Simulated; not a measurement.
# TiO2 (Rutile, P4_2/mnm): from the cell to its phonons

How does TiO2 (Rutile, P4_2/mnm) vibrate, and is this structure a minimum?

Method: DFT LDA, scalar-relativistic, plane waves, PAW.

**Measured values to reproduce.**

“Phonon quarticity induced by changes in phonon-tracked hybridization during lattice expansion and its stabilization of rutile TiO2” (2015, arxiv:1502.04667) quotes from earlier work for TiO2, rutile (rutile TiO2, 300 K): lattice constant a (a at 300 K) 4.592 Å [source and technique of the experimental lattice data not stated]; lattice constant c (c at 300 K) 2.958 Å [source and technique of the experimental lattice data not stated].

For TiO2, rutile (literature value, 1.6 K), “Shallow Valence Band of Rutile GeO2 and P-type Doping” (2020, arxiv:2011.08928) quotes earlier work: band gap (direct gap, E perpendicular to c) 3.03 eV [Literature value quoted in a comparison table; low-temperature optical edge, probably …].

For TiO2, rutile (pristine sintered pellet), “Sensitivity of Anatase and Rutile Phases of TiO2 to ion irradiation: Examination of the applicability of Coulomb Explosion and Thermal Spike Models” (2018, pmc:6079046) gives, by Raman, 785 nm excitation: Raman mode (B1g) 148 cm⁻¹ [rutile made by converting anatase; line nearly coincides with the strong anatase Eg line …]; Raman mode (Eg) 447 cm⁻¹; Raman mode (A1g) 608 cm⁻¹.

### Step 1. Set-up

Symmetry: P4_2/mnm, No. 136, tetragonal system. The conventional cell has a = 4.592 Å, b = 4.592 Å, c = 2.957 Å, α = 90.00°, β = 90.00°, γ = 90.00°. Ti has 6 O at 1.95 to 1.98 Å nearest. Nearest to O lie 3 Ti at 1.95 to 1.98 Å. Farther neighbours and most contacts between anions are not listed.

### Step 2. Relaxation

Harmonic phonons are second derivatives at a point where the forces vanish, and they are wanted at zero stress, so atoms and cell are relaxed first.

input.yaml

```yaml
crystal:
  lattice:
    - [4.5922, 0.0, 0.0]
    - [0.0, 4.5922, 0.0]
    - [0.0, 0.0, 2.9574]
  atoms:
    - { symbol: Ti, position: [0.0, 0.0, 0.0] }
    - { symbol: Ti, position: [0.5, 0.5, 0.5] }
    - { symbol: O, position: [0.30496, 0.30496, 0.0] }
    - { symbol: O, position: [0.19504, 0.80496, 0.5] }
    - { symbol: O, position: [0.69504, 0.69504, 0.0] }
    - { symbol: O, position: [0.80496, 0.19504, 0.5] }
kpoints:
  mp_grid: { grid: [6, 6, 8] }
hamiltonian:
  xc: lda
scf:
  occupations: { method: gaussian, width: 0.02 }
output:
  forces: true
  stress: true
  eigenvalues: true
  write_density: true
  write_potential: true
  elf: true
  volumetric_format: npy
relax:
  adjacent_minimum: "off"
  f_tol: 0.005
  max_steps: 80
  cell: { stress_tol: 0.05 }
```

The run is started by

```console
$ dft run input.yaml --threads 4 --pin off --max-ram 7168MiB --backend cpu --events-out ev --progress --plain --runs-dir out
```

Numbers of over 12 decimals in the logs are rounded to 6 here.

The program printed:

```text
Engine: dft, aarch64-unknown-linux-gnu
Pseudopotentials: kind: paw
Pseudopotential: Ti, paw, valence charge 12, recommended cutoff 420 eV (normal), Ti.paw
Pseudopotential: O, paw, valence charge 6, recommended cutoff 420 eV (normal), O.paw
Functional definition: SPW92
  exchange = slater_x
  correlation = pw_c
Crystal: 6 atoms, lattice volume = 62.367 Å³
Basis set: ecut = 420 eV, 1217 PW (Γ)
Bands: 30, of which v1, the nominal top of the filled ones, is band 24 counted from 1 (23 counted from 0)
Symmetry: 16 space group operations
Space group: P42/mnm (ITA 136), of the structure as read, at distance tolerance 4.0e-5 Å
k-points: 50 of 288
Non-local potential: Ti, projectors of the file, l = 0: 3, l = 1: 2, l = 2: 3, l = 3: 1
Non-local potential: O, projectors of the file, l = 0: 2, l = 1: 2, l = 2: 1
PAW form: soft (Blöchl's): semilocal exchange-correlation on the pseudo side does not see the compensation charge
PAW frozen core: Ti, regenerated for the run's functional, and the local potential with it (the file was generated under x = pbe(κ = 0.804, μ = 0.219515), c = pbe(β = 0.066725))
PAW frozen core: O, regenerated for the run's functional, and the local potential with it (the file was generated under x = pbe(κ = 0.804, μ = 0.219515), c = pbe(β = 0.066725))
PAW one-centre angular grid: Ti, 590 points (default); XC on 64 Gauss nodes
PAW one-centre angular grid: O, 110 points (default); XC on 64 Gauss nodes
Initial density: superposition of atomic densities (neutral atoms: chi_scale 0, normalization atom), corrected by the library's trained network
Initial wavefunctions: pseudopotential atomic-orbital guess
Functional: x = slater, c = lda
SCF iter   1: F=—  HF=-7130.408806 eV  |F-HF|=—  |Δ(HF+E_count)|=         —  Δρ=2.34e-2  dr2=3.24e-1  ethr=1.77e-3  ⟨swp⟩=5.8  Hψ=6162  notcnv=0
preconditioner: auto → Resta (q_TF=auto, 2.612 Å⁻¹)  ε∞=9.4  [insulator: Δε(μ)=1.559 eV  Ē_g=9.176 eV  σ=0.020 eV  W_gap=1.00  n_scr=18 (ndim 8)  ℏωp=26.6 eV  f_vac=0.017  D(μ)=0.00/eV (n_scr^D=0)  ε∞_Penn≈9.4]
SCF iter   2: F=—  HF=-7130.359547 eV  |F-HF|=—  |Δ(HF+E_count)|=   4.93e-2  Δρ=1.27e-2  dr2=7.86e-2  ethr=6.76e-4  ⟨swp⟩=2.1  Hψ=2665  notcnv=0  defer=78
SCF iter   3: F=—  HF=-7130.345241 eV  |F-HF|=—  |Δ(HF+E_count)|=   1.43e-2  Δρ=3.79e-3  dr2=6.23e-3  ethr=1.64e-4  ⟨swp⟩=2.0  Hψ=2239  notcnv=0  defer=78
SCF iter   4: F=—  HF=-7130.343543 eV  |F-HF|=—  |Δ(HF+E_count)|=   1.70e-3  Δρ=7.94e-4  dr2=3.09e-4  ethr=1.30e-5  ⟨swp⟩=2.0  Hψ=2698  notcnv=0  defer=78
SCF iter   5: F=—  HF=-7130.343511 eV  |F-HF|=—  |Δ(HF+E_count)|=   3.22e-5  Δρ=1.51e-4  dr2=1.60e-5  ethr=6.43e-7  ⟨swp⟩=2.2  Hψ=2029  notcnv=0  defer=78
SCF iter   6: F=—  HF=-7130.343511 eV  |F-HF|=—  |Δ(HF+E_count)|=   3.60e-7  Δρ=5.15e-5  dr2=1.41e-6  ethr=3.34e-8  ⟨swp⟩=2.4  Hψ=2441  notcnv=0  defer=78
SCF iter   7: F=-7130.343510 eV  HF=-7130.343510 eV  |F-HF|=1.72e-8  |Δ(HF+E_count)|=   1.23e-7  Δρ=9.75e-6  dr2=6.30e-8  ethr=2.08e-10  ⟨swp⟩=10.4  Hψ=10199  notcnv=0
SCF 1 converged in 7 iterations: F = -7130.343510 eV  dr2 = 6.30e-8
  greatest PAW one-centre occupation: 0.999 electrons in one spin orbital (limit 2), on the Ti atom at site 1 (counted from 0), in its partial waves of l = 0
relax step   1: F+E_penalty+E_count = -7130.34351039 eV  Δ(F+E_penalty+E_count) = +0.000e0 eV  max|allowed force component| = 2.324e-2 eV/Å  Δτ_max = 0.0000 Å  P = -7.957 GPa  Ω = 62.367 Å³  (7 SCF iters, dr2 threshold 1.00e-7 eV, accepted)
Crystal: 6 atoms, lattice volume = 60.921 Å³
Basis set: ecut = 420 eV, 1177 PW (Γ)
Initial density: handed on by an earlier stage of this run
Initial wavefunctions: those handed on with the density
iter 1 solved again at ethr=1.80e-5 eV; its pass at ethr=3.10e-3 eV (dr2=8.63e-3 eV) is discarded
SCF iter   1: F=—  HF=-7130.403222 eV  |F-HF|=—  |Δ(HF+E_count)|=         —  Δρ=4.38e-3  dr2=9.40e-3  ethr=1.80e-5  ⟨swp⟩=1.0  Hψ=8165  notcnv=0
preconditioner: auto → Resta (q_TF=auto, 2.622 Å⁻¹)  ε∞=9.0  [insulator: Δε(μ)=1.862 eV  Ē_g=9.507 eV  σ=0.020 eV  W_gap=1.00  n_scr=18 (ndim 8)  ℏωp=26.9 eV  f_vac=0.004  D(μ)=0.00/eV (n_scr^D=0)  ε∞_Penn≈9.0]
SCF iter   2: F=—  HF=-7130.400925 eV  |F-HF|=—  |Δ(HF+E_count)|=   2.30e-3  Δρ=1.35e-3  dr2=1.21e-3  ethr=1.80e-5  ⟨swp⟩=2.0  Hψ=2432  notcnv=0
SCF iter   3: F=—  HF=-7130.400610 eV  |F-HF|=—  |Δ(HF+E_count)|=   3.15e-4  Δρ=4.80e-4  dr2=1.84e-4  ethr=2.52e-6  ⟨swp⟩=2.0  Hψ=2247  notcnv=0
SCF iter   4: F=—  HF=-7130.400569 eV  |F-HF|=—  |Δ(HF+E_count)|=   4.13e-5  Δρ=8.49e-5  dr2=4.09e-6  ethr=3.82e-7  ⟨swp⟩=2.6  Hψ=2304  notcnv=0
iter 5 did not close the SCF: its close was put off for the readings that it lacked (scf_convergence_deferred on its scf_iter line)
SCF iter   5: F=-7130.400569 eV  HF=-7130.400569 eV  |F-HF|=1.51e-8  |Δ(HF+E_count)|=   7.39e-7  Δρ=1.81e-5  dr2=2.04e-7  ethr=8.51e-9  ⟨swp⟩=2.6  Hψ=2281  notcnv=0
SCF iter   6: F=-7130.400569 eV  HF=-7130.400569 eV  |F-HF|=4.61e-9  |Δ(HF+E_count)|=   3.11e-8  Δρ=4.69e-6  dr2=1.16e-8  ethr=4.26e-10  ⟨swp⟩=5.5  Hψ=8688  notcnv=0
SCF 2 converged in 6 iterations: F = -7130.400569 eV  dr2 = 1.16e-8
relax step   2: F+E_penalty+E_count = -7130.40056936 eV  Δ(F+E_penalty+E_count) = -5.706e-2 eV  max|allowed force component| = 2.285e-2 eV/Å  Δτ_max = 0.0059 Å  P = -2.104 GPa  Ω = 60.921 Å³  energy of the carried Pulay correction = +9.423e-3 eV  (6 SCF iters, dr2 threshold 6.00e-7 eV, accepted)
Crystal: 6 atoms, lattice volume = 60.390 Å³
Basis set: ecut = 420 eV, 1161 PW (Γ)
iter 1 solved again at ethr=4.10e-6 eV; its pass at ethr=3.10e-3 eV (dr2=1.97e-3 eV) is discarded
SCF iter   1: F=—  HF=-7130.407867 eV  |F-HF|=—  |Δ(HF+E_count)|=         —  Δρ=1.88e-3  dr2=1.77e-3  ethr=4.10e-6  ⟨swp⟩=2.3  Hψ=8140  notcnv=0
preconditioner: auto → Resta (q_TF=auto, 2.626 Å⁻¹)  ε∞=9.0  [insulator: Δε(μ)=1.876 eV  Ē_g=9.555 eV  σ=0.020 eV  W_gap=1.00  n_scr=18 (ndim 8)  ℏωp=27.0 eV  f_vac=0.006  D(μ)=0.00/eV (n_scr^D=0)  ε∞_Penn≈9.0]
SCF iter   2: F=—  HF=-7130.407470 eV  |F-HF|=—  |Δ(HF+E_count)|=   3.97e-4  Δρ=5.54e-4  dr2=1.95e-4  ethr=3.68e-6  ⟨swp⟩=2.0  Hψ=2034  notcnv=0
SCF iter   3: F=—  HF=-7130.407419 eV  |F-HF|=—  |Δ(HF+E_count)|=   5.10e-5  Δρ=1.90e-4  dr2=2.58e-5  ethr=4.07e-7  ⟨swp⟩=2.0  Hψ=2067  notcnv=0
iter 4 did not close the SCF: its close was put off for the readings that it lacked (scf_convergence_deferred on its scf_iter line)
SCF iter   4: F=-7130.407412 eV  HF=-7130.407412 eV  |F-HF|=4.28e-8  |Δ(HF+E_count)|=   6.18e-6  Δρ=3.26e-5  dr2=5.83e-7  ethr=5.38e-8  ⟨swp⟩=2.5  Hψ=2322  notcnv=0
iter 5 did not close the SCF: its close was put off for the readings that it lacked (scf_convergence_deferred on its scf_iter line)
SCF iter   5: F=-7130.407412 eV  HF=-7130.407412 eV  |F-HF|=7.46e-9  |Δ(HF+E_count)|=   6.42e-8  Δρ=7.25e-6  dr2=3.88e-8  ethr=1.21e-9  ⟨swp⟩=2.6  Hψ=2551  notcnv=0
SCF iter   6: F=-7130.407412 eV  HF=-7130.407412 eV  |F-HF|=1.82e-11  |Δ(HF+E_count)|=   1.49e-9  Δρ=1.55e-6  dr2=1.58e-9  ethr=8.08e-11  ⟨swp⟩=5.5  Hψ=8276  notcnv=0
SCF 3 converged in 6 iterations: F = -7130.407412 eV  dr2 = 1.58e-9
relax step   3: F+E_penalty+E_count = -7130.40741247 eV  Δ(F+E_penalty+E_count) = -6.843e-3 eV  max|allowed force component| = 1.609e-2 eV/Å  Δτ_max = 0.0006 Å  P = +0.157 GPa  Ω = 60.390 Å³  energy of the carried Pulay correction = +1.294e-2 eV  (6 SCF iters, dr2 threshold 6.00e-7 eV, accepted)
[...]
relax step   4: F+E_penalty+E_count = -7130.40726805 eV  Δ(F+E_penalty+E_count) = +1.444e-4 eV  max|allowed force component| = 5.019e-3 eV/Å  Δτ_max = 0.0006 Å  P = +0.012 GPa  Ω = 60.419 Å³  energy of the carried Pulay correction = +1.275e-2 eV  (6 SCF iters, accepted)
[...]
relax step   5: F+E_penalty+E_count = -7130.40730545 eV  Δ(F+E_penalty+E_count) = -3.739e-5 eV  max|allowed force component| = 4.620e-5 eV/Å  Δτ_max = 0.0003 Å  P = -0.000 GPa  Ω = 60.414 Å³  energy of the carried Pulay correction = +1.278e-2 eV  (6 SCF iters, accepted)
[...]
relax step   6: F+E_penalty+E_count = -7130.39660967 eV  Δ(F+E_penalty+E_count) = +1.070e-2 eV  max|allowed force component| = 1.855e-4 eV/Å  Δτ_max = 0.0000 Å  P = -0.306 GPa  Ω = 60.414 Å³  stress off target by 3.48e-1 GPa  SCF on the basis re-selected at this cell (its energy is not comparable with the rows above)  (6 SCF iters)
[...]
relax step   7: F+E_penalty+E_count = -7130.39714962 eV  Δ(F+E_penalty+E_count) = -5.400e-4 eV  max|allowed force component| = 8.040e-6 eV/Å  Δτ_max = 0.0003 Å  P = -0.004 GPa  Ω = 60.343 Å³  energy of the carried Pulay correction = +4.714e-4 eV  (6 SCF iters, dr2 threshold 3.03e-7 eV, accepted)
iter 1 solved again at ethr=1.14e-8 eV; its pass at ethr=3.10e-3 eV (dr2=5.48e-6 eV) is discarded
SCF iter   1: F=—  HF=-7130.396543 eV  |F-HF|=—  |Δ(HF+E_count)|=         —  Δρ=1.74e-5  dr2=2.90e-8  ethr=1.14e-8  ⟨swp⟩=3.1  Hψ=10068  notcnv=0
preconditioner: auto → Resta (q_TF=auto, 2.626 Å⁻¹)  ε∞=9.0  [insulator: Δε(μ)=1.858 eV  Ē_g=9.550 eV  σ=0.020 eV  W_gap=1.00  n_scr=18 (ndim 8)  ℏωp=27.0 eV  f_vac=0.008  D(μ)=0.00/eV (n_scr^D=0)  ε∞_Penn≈9.0]
SCF iter   2: F=—  HF=-7130.396542 eV  |F-HF|=—  |Δ(HF+E_count)|=   1.68e-6  Δρ=8.12e-6  dr2=4.85e-9  ethr=6.04e-11  ⟨swp⟩=2.0  Hψ=2304  notcnv=0
SCF iter   3: F=—  HF=-7130.396542 eV  |F-HF|=—  |Δ(HF+E_count)|=   1.60e-9  Δρ=1.81e-6  dr2=3.49e-10  ethr=1.01e-11  ⟨swp⟩=2.0  Hψ=2300  notcnv=0
iter 4 did not close the SCF: its close was put off for the readings that it lacked (scf_convergence_deferred on its scf_iter line)
SCF iter   4: F=-7130.396542 eV  HF=-7130.396542 eV  |F-HF|=1.82e-12  |Δ(HF+E_count)|=  6.73e-11  Δρ=6.96e-8  dr2=2.80e-12  ethr=1.00e-12  ⟨swp⟩=1.1  Hψ=1552  notcnv=0
iter 5 did not close the SCF: its close was put off for the readings that it lacked (scf_convergence_deferred on its scf_iter line)
SCF iter   5: F=-7130.396542 eV  HF=-7130.396542 eV  |F-HF|=1.82e-12  |Δ(HF+E_count)|=    0.00e0  Δρ=2.30e-8  dr2=5.03e-13  ethr=1.00e-12  ⟨swp⟩=1.0  Hψ=1500  notcnv=0
iter 6 did not close the SCF: its close was put off for the readings that it lacked (scf_convergence_deferred on its scf_iter line)
SCF iter   6: F=-7130.396542 eV  HF=-7130.396542 eV  |F-HF|=9.09e-13  |Δ(HF+E_count)|=    0.00e0  Δρ=8.68e-9  dr2=3.75e-14  ethr=1.00e-12  ⟨swp⟩=1.0  Hψ=1500  notcnv=0
iter 7 did not close the SCF: its close was put off for the readings that it lacked (scf_convergence_deferred on its scf_iter line)
SCF iter   7: F=-7130.396542 eV  HF=-7130.396542 eV  |F-HF|=9.09e-13  |Δ(HF+E_count)|=  9.09e-13  Δρ=1.99e-9  dr2=2.80e-15  ethr=1.00e-12  ⟨swp⟩=1.0  Hψ=1500  notcnv=0
SCF iter   8: F=-7130.396542 eV  HF=-7130.396542 eV  |F-HF|=3.64e-12  |Δ(HF+E_count)|=  9.09e-13  Δρ=9.15e-10  dr2=4.66e-16  ethr=1.00e-12  ⟨swp⟩=2.1  Hψ=3997  notcnv=0
SCF 8 converged in 8 iterations: F = -7130.396542 eV  dr2 = 4.66e-16
  greatest PAW one-centre occupation: 0.999 electrons in one spin orbital (limit 2), on the Ti atom at site 0 (counted from 0), in its partial waves of l = 0
relax step   8: F+E_penalty+E_count = -7130.39654176 eV  Δ(F+E_penalty+E_count) = +6.079e-4 eV  max|allowed force component| = 1.459e-5 eV/Å  Δτ_max = 0.0000 Å  P = -0.011 GPa  Ω = 60.343 Å³  stress off target by 1.16e-2 GPa  SCF on the basis re-selected at this cell (its energy is not comparable with the rows above)  (8 SCF iters)
basis re-selected at this cell: Δ(F+E_penalty+E_count) = +6.079e-4 eV, ΔP = -0.007 GPa vs the last step (what re-selecting the basis moved, of the pressure what is left beyond the Pulay correction that the steps carried, after the strain that the cell walked since its last selection, with what the two solves' SCF thresholds leave and, on support functions, any second-order correction that the steps lacked; it is no m [...]
SCF converged after 8 iterations
Free energy (F): -7130.396542 eV
Harris-Foulkes:  -7130.396542 eV  (|F-HF|=3.64e-12)
Internal energy: -7130.396542 eV  (E = F + TS)
E sigma→0 (E₀):  -7130.396542 eV
Fermi energy:    10.203072 eV
--- Per-component energies (eV) ---
  E_band       = -378.133015
  E_kinetic    = 1245.375861
  E_local      = -3034.914123  (includes V_loc(G=0)·N_el)
  E_nonlocal   = 212.018748
  E_hartree    = 1150.845632
  E_xc         = -486.333673
  E_vxc        = -620.147631  (∫ρ·V_xc dr)
  E_paw        = -2581.375622  (= ΣΔE_a)
  E_vpaw       = -482.167541  (= ΣTr[D̂ρ^β])
  E_aug_tail   = 0.010408  (compensation charges beyond the density's cutoff)
  E_ewald      = -3637.063359
  E_core_change = 1.039587  (= ΣΔE_core)
  E_smearing   = -0.000000  (= −TS)
  E_closure    = 0.000000  (closes the sum)
  Σ components = -7130.396542   (vs F -7130.396542, Δ=0.00e0)
--- Forces (eV/Å), atoms counted from 1 ---
  atom   1  Ti     0.00000000     0.00000000     0.00000000
  atom   2  Ti    -0.00000000     0.00000000     0.00000000
  atom   3  O     -0.00001459    -0.00001459     0.00000000
  atom   4  O      0.00001459    -0.00001459     0.00000000
  atom   5  O      0.00001459     0.00001459     0.00000000
  atom   6  O     -0.00001459     0.00001459     0.00000000
  max |Σ_I F_I| component: 2.17e-18 eV/Å
--- Stress (GPa, compression-positive) ---
       -0.011575       0.000000       0.000000
        0.000000      -0.011575       0.000000
        0.000000       0.000000      -0.010234
  P = ⅓ Tr σ = -0.0111 GPa (-0.111 kbar)
--- Band table (eV; the first three rows and the last of 50) ---
  k-point 0: bands = [... 20 lower, 8.5858, 8.8060, 8.8060, 9.2740, 11.1321, 11.4143, 11.7192, 11.8341, ... 2 higher]
  k-point 1: bands = [... 20 lower, 7.9208, 8.4798, 8.4798, 9.1881, 11.5409, 11.5864, 11.6112, 12.0439, ... 2 higher]
  k-point 2: bands = [... 20 lower, 7.4450, 7.7215, 7.7215, 8.7611, 11.5322, 11.8771, 12.1948, 12.5019, ... 2 higher]
  k-point 49: bands = [... 20 lower, 7.8935, 7.8935, 8.5974, 8.5974, 11.9237, 11.9237, 12.5504, 12.5504, ... 2 higher]
--- Relaxed structure (6 steps of the walk, 6 accepted, 2 SCFs on fresh bases) ---
  F+E_penalty+E_count = -7130.39654176 eV   max|allowed force component| = 1.459e-5 eV/Å   (the final SCF, on the basis selected at the relaxed cell)
  cell:  # Å, volume = 60.3432 Å³
    - [4.548136, 0, 0.0]
    - [0, 4.548136, 0.0]
    - [0.0, 0.0, 2.917167]
  atoms:
    - { symbol: Ti, position: [0, 0, 0.0] }
    - { symbol: Ti, position: [0.5, 0.5, 0.5] }
    - { symbol: O, position: [0.303967, 0.303967, 0.0] }
    - { symbol: O, position: [0.196033, 0.803967, 0.5] }
    - { symbol: O, position: [0.696033, 0.696033, 0.0] }
    - { symbol: O, position: [0.803967, 0.196033, 0.5] }
```

Wall time 29 s (4 threads of Arm Neoverse N1, shared host); peak memory 0.4 GiB.

The steps of the relaxation:

```tsv
step	energy less that of the first step (eV)	largest force component (eV/Å)	pressure (GPa)	volume (Å³)
1	0.0000	0.0232	-7.96	62.37
2	-0.0571	0.0228	-2.10	60.92
3	-0.0639	0.0161	0.16	60.39
4	-0.0638	0.0050	0.01	60.42
5	-0.0638	0.0000	0.00	60.41
6*	-0.0531	0.0002	-0.31	60.41
7	-0.0536	0.0000	0.00	60.34
8*	-0.0530	0.0000	-0.01	60.34
```

Relaxation steps marked * repeat the geometry before them on a plane-wave basis chosen anew for their cell, so energy and pressure can jump there.

The run keeps the 16 symmetry operations that it works with, so distortions that break them were not tested.

```tsv
conventional cell, symmetrised	before	after	change
a (Å)	4.592	4.548	-1.0 %
b (Å)	4.592	4.548	-1.0 %
c (Å)	2.957	2.917	-1.4 %
volume (Å³/atom)	10.39	10.06	-3.2 %
```

The relaxed structure:

```cif
data_structure
_symmetry_space_group_name_H-M 'P 1'
_symmetry_Int_Tables_number 1
_cell_length_a 4.5481
_cell_length_b 4.5481
_cell_length_c 2.9172
_cell_angle_alpha 90.000
_cell_angle_beta 90.000
_cell_angle_gamma 90.000
_cell_volume 60.34
loop_
_atom_site_label
_atom_site_type_symbol
_atom_site_fract_x
_atom_site_fract_y
_atom_site_fract_z
_atom_site_occupancy
Ti1 Ti 0.00000 0.00000 0.00000 1
Ti2 Ti 0.50000 0.50000 0.50000 1
O3 O 0.30397 0.30397 0.00000 1
O4 O 0.19603 0.80397 0.50000 1
O5 O 0.69603 0.69603 0.00000 1
O6 O 0.80397 0.19603 0.50000 1
```

This step gave:

| Property | Result |
| --- | --- |
| pressure | -0.01113 GPa |
| gap on the k-mesh | 1.858 eV |
| volume per atom | 10.06 Å³ |
| direct gap on mesh | 1.858 eV |

Electrostatic potential energy in the ab plane at fractional z = 0.000, with atoms of Ti and O within 0.2 Å of it. With pseudopotentials it is smooth inside the atoms' cores, unlike the true potential.

Ten even steps from '_' (-37 eV) to '@' (16 eV), each cell a mean:
```
....==##@@@@@@@@@@@@%%**--..
::--**%%@@@@@@@@@@%%####++--
++**%%@@@@@@@@@@**----++##**
%%%%@@@@@@@@@@%%--____--##%%
@@@@@@@@@@@@@@%%--____--%%@@
@@@@@@@@@@@@@@%%**----**@@@@
@@@@@@@@@@@@%%%%%%%%%%@@@@@@
@@@@@@##++**%%%%@@@@@@@@@@@@
@@@@##::__..**@@@@@@@@@@@@@@
@@@@**..____++@@@@@@@@@@@@@@
######::..::##@@@@@@@@@@%%##
--==**##**##@@@@@@@@@@%%**==
..::==##@@@@@@@@@@@@%%**--..
__..--##@@@@@@@@@@@@%%++::..
```
Columns run along a (4.5 Å; values clipped at the 3rd and 97th percentile), rows up along b (4.5 Å). Atoms in or near the plane, at fractional coordinates: Ti at (0.00, 0.00), O at (0.30, 0.30), O at (0.70, 0.70).

ELF in the ab plane at fractional z = 0.000, with atoms of Ti and O within 0.2 Å of it. It is the smooth field of the valence electrons, not physical close to the nuclei.

Values, 14 rows by 14 columns, each cell a mean:
```
0.30 0.55 0.41 0.06 0.03 0.03 0.02 0.08 0.27 0.36 0.26 0.18 0.54 0.48
0.56 0.47 0.18 0.05 0.04 0.03 0.07 0.32 0.63 0.74 0.69 0.37 0.33 0.54
0.20 0.12 0.05 0.05 0.05 0.04 0.18 0.58 0.80 0.79 0.79 0.74 0.37 0.18
0.05 0.04 0.05 0.05 0.04 0.05 0.30 0.70 0.79 0.51 0.48 0.79 0.69 0.26
0.05 0.03 0.03 0.04 0.04 0.06 0.28 0.66 0.78 0.53 0.51 0.79 0.74 0.36
0.03 0.02 0.04 0.10 0.15 0.13 0.16 0.45 0.75 0.78 0.79 0.80 0.63 0.27
0.02 0.09 0.29 0.51 0.58 0.47 0.22 0.18 0.45 0.66 0.70 0.58 0.32 0.08
0.06 0.31 0.64 0.78 0.79 0.76 0.53 0.22 0.16 0.28 0.30 0.18 0.07 0.02
0.12 0.51 0.79 0.76 0.61 0.72 0.76 0.47 0.13 0.06 0.05 0.04 0.03 0.03
0.11 0.49 0.80 0.66 0.36 0.61 0.79 0.58 0.15 0.04 0.04 0.05 0.04 0.03
0.09 0.27 0.68 0.77 0.66 0.76 0.78 0.51 0.10 0.04 0.05 0.05 0.05 0.06
0.47 0.34 0.31 0.68 0.80 0.79 0.64 0.29 0.04 0.03 0.05 0.05 0.18 0.41
0.47 0.58 0.34 0.27 0.49 0.51 0.31 0.09 0.02 0.03 0.04 0.12 0.47 0.55
0.08 0.47 0.47 0.09 0.11 0.12 0.06 0.02 0.03 0.05 0.05 0.20 0.56 0.30
```
Columns run along a (4.5 Å), rows up along b (4.5 Å). Atoms in or near the plane, at fractional coordinates: Ti at (0.00, 0.00), O at (0.30, 0.30), O at (0.70, 0.70).

Valence density in the ab plane at fractional z = 0.000, with atoms of Ti and O within 0.2 Å of it. It is the smooth field of the valence electrons, not physical close to the nuclei.

Ten even steps from '0' (0.04 × 1e0 e/Å³) to '9' (9.64 × 1e0 e/Å³), each cell a mean:
```
85100000000037
32000000000013
00000000123100
00000000266300
00000000266200
00000000122100
00000000000000
00011100000000
00135410000000
00157510000000
00135310000000
21011100000001
74100000000025
97200000000038
```
Columns run along a (4.5 Å), rows up along b (4.5 Å). Atoms in or near the plane, at fractional coordinates: Ti at (0.00, 0.00), O at (0.30, 0.30), O at (0.70, 0.70).

In this step the volume went from 10.39 to 10.06 Å³/atom.

(Continued in part 2 of 2.)

[Logs are printed without paths, hosts, clocks, repeated set-up lines and the standing remarks that a program may print on its own settings, such as how far it seeks lower states.]

[Hosts, paths, dates, database ids (printed as entryN), source tags and the programs' standing remarks are cut or masked in the printed files.]
